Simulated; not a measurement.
A run of the program:

Contents of input.yaml:

```yaml
crystal:
  lattice:
    - [3.8271013967, 0.0, 0.0]
    - [0.0, 3.8271013967, 0.0]
    - [0.0, 0.0, 3.8271013967]
  atoms:
    - { symbol: In, position: [0.0, 0.0, 0.0] }
    - { symbol: Co, position: [0.0, 0.5, 0.5], spin: 2.0 }
    - { symbol: Co, position: [0.5, 0.0, 0.5], spin: 2.0 }
    - { symbol: Co, position: [0.5, 0.5, 0.0], spin: 2.0 }
    - { symbol: "N", position: [0.5, 0.5, 0.5] }
hamiltonian:
  xc: pbe
  pseudopotentials: { kind: paw }
magnetization:
  spin_polarized: true
  initial_magnetization: 6.0
  spin_locking: { lock_magnetization: hard }
kpoints:
  mp_grid: { grid: [6, 6, 6] }
scf:
  occupations: { method: fermi_dirac, width: 0.05 }
  lower_state_search: "off"
output:
  forces: true
  stress: true
  eigenvalues: true
```

Potentials or basis: built-in PAW.

The run is started by

```sh
$ dft run input.yaml --threads 2 --pin off --max-ram 5632MiB --backend cpu --events-out ev --progress --plain --runs-dir out
```

Hardware: 2 threads of Intel(R) Xeon(R) Platinum 8259CL CPU @ 2.50GHz (Skylake/Cascade Lake), with other jobs on the host.

Estimate the wall time of this run.

It took 4.8 s on 2 threads of Intel(R) Xeon(R) Platinum 8259CL CPU @ 2.50GHz (Skylake/Cascade Lake), with other jobs on the host, peak memory 0.43 GiB. Counts: scf iterations 11, plane waves 1045, k points 20, bands 45.
